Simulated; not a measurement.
# Se on an As site in AlAs

These are results of an electronic-structure code, DFT PBE, scalar-relativistic, plane waves, PAW, not measurements. Settings: 420 eV cutoff, 2×2×2 k-mesh, shifted by half a step, Gaussian smearing of 0.01 eV, collinear spin in charge 0 alone.

Host crystal, relaxed:

```yaml
crystal:
  lattice:
    - [0.00000, 2.86396, 2.86396]
    - [2.86396, 0.00000, 2.86396]
    - [2.86396, 2.86396, 0.00000]
  atoms:
    - { symbol: Al, position: [0.00000, 0.00000, 0.00000] }
    - { symbol: As, position: [0.75000, 0.75000, 0.75000] }
```

Supercell of 32 atoms, rows in host cell vectors: 1 -3 1; 1 1 -3; 1 1 1. Atoms relax at the host's cell from a start displaced at random by 0.05 Å near the defect, so other minima may exist. The cell is small, so energies carry finite-size errors of tenths of an eV. The host's Kohn–Sham gap is 1.50 eV. Atoms are taken from and returned to the elements' standard states. Charged cells are corrected for image charges with the computed static dielectric tensor (mean 11.6) and aligned with the host's potential at far atoms (alignment terms reach 0.07 eV; the program doubts the alignment in some charges, where it is up to 0.07 eV). No band-filling term is added, and the Fermi level counts from the host's valence band top.

Defect: Se on an As site at (0.750, 0.750, 0.750) of the host cell.

Q: What is the formation energy of the neutral defect?

A: 0.56 eV.

Q: Does the neutral defect carry a moment, and how do its surroundings relax?

A: It changes the cell's moment by 0.50 μB (a fraction, from partly filled bands). The nearest neighbours before are 4 Al at 2.48 Å; after relaxation the atoms near the site are 4 Al at 2.58 Å; the largest move is 0.10 Å.

Q: Charges +1, 0, -1 were computed. Which is stable where in the gap?

A: Among the charges computed the stable one is +1 at the valence band top and stays so across the gap. In charge 0, -1 the extra carrier would gain by moving to a band edge of the host, so it isn't bound in the gap. In charge 0 the cell has partly filled bands: a level of the defect may be part filled, the carrier may sit in the host's bands, or levels may cross between the k points, so transitions that involve it are doubtful. Levels between neighbouring charges: (+1/0) 1.57 eV, (0/-1) 2.02 eV.

Run times: 7 of the runs behind this took 1.9 s to 3.5 min of wall time each (median 16 s), on 1 to 4 threads of Arm Neoverse V1 or Arm Neoverse V2 (where recorded). For example: PBE single point, 13 s on 4 threads; PBE relaxation (3 runs), 74 s to 3.5 min each on 4 threads. Launch command of the longest: `dft run input.yaml --threads 4 --pin off --max-ram 10240MiB --backend cpu --events-out ev --progress --plain --runs-dir out`. This isn't a like-for-like benchmark. Some machines were shared with other jobs. The program was a development build.
